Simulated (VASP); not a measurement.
Ba2MgB6O12:

```
Ba Mg B O
1.0
     3.54700    2.04786    5.57367
    -3.54700    2.04786    5.57367
     0.00000   -4.09572    5.57367
Ba Mg B O
2 1 6 12
Direct
  0.78976 0.78976 0.78976
  0.21024 0.21024 0.21024
  0.00000 0.00000 0.00000
  0.24294 0.63618 0.35603
  0.35603 0.24294 0.63618
  0.63618 0.35603 0.24294
  0.75706 0.36382 0.64397
  0.64397 0.75706 0.36382
  0.36382 0.64397 0.75706
  0.31368 0.08306 0.84269
  0.84269 0.31368 0.08306
  0.08306 0.84269 0.31368
  0.68632 0.91694 0.15731
  0.15731 0.68632 0.91694
  0.91694 0.15731 0.68632
  0.19525 0.46448 0.57451
  0.57451 0.19525 0.46448
  0.46448 0.57451 0.19525
  0.80475 0.53552 0.42549
  0.42549 0.80475 0.53552
  0.53552 0.42549 0.80475
```

The cell isn't the ideal one: ions relaxed at fixed cell.

Base run:

| Quantity | Value |
| --- | --- |
| Program | VASP 6.6.1 |
| Functional | PBE |
| Potentials or basis | VASP PAW PBE potentials, release 64 (Ba_sv, Mg, B, O) |
| Cutoff | 520 eV |
| k mesh | 4 × 4 × 4 |
| Occupations | fermi-dirac, width 0.02 eV |
| Spin | no spin polarisation |

Its results: band gap on the k mesh 5.42 eV, indirect (least direct gap 5.73 eV); pressure 2.5 GPa; largest force 0.101 eV/Å.

Task: The run is repeated on the same cell with these changes: functional from PBE to r2SCAN; further incar settings from LREAL = Auto; ALGO = Normal; EDIFF = 1e-06; NBANDS = 72 to LREAL = Auto; ALGO = Normal; EDIFF = 1e-08; NBANDS = 72. What comes out?

Result: Band gap on the k mesh 6.02 eV, indirect (least direct gap 6.33 eV); pressure -1.3 GPa; largest force 0.328 eV/Å.

Caveats: spin-orbit coupling is left out, which moves the levels of the heavy elements; the PAW data sets were made with another functional, which shifts forces and pressure a little (some runs).

A k mesh can miss the band edges.

Of two timed runs behind this (inputs of 21 atoms), the shorter needed 6.9 min of wall time and the longer 20 min, on one MPI rank of AMD EPYC 9R45 (Zen 5). Among them: PBE single point, 6.9 min. Launch command: `mpirun -np 1 vasp_std > vasp.out`. The hosts were shared with other jobs, which can slow a run.
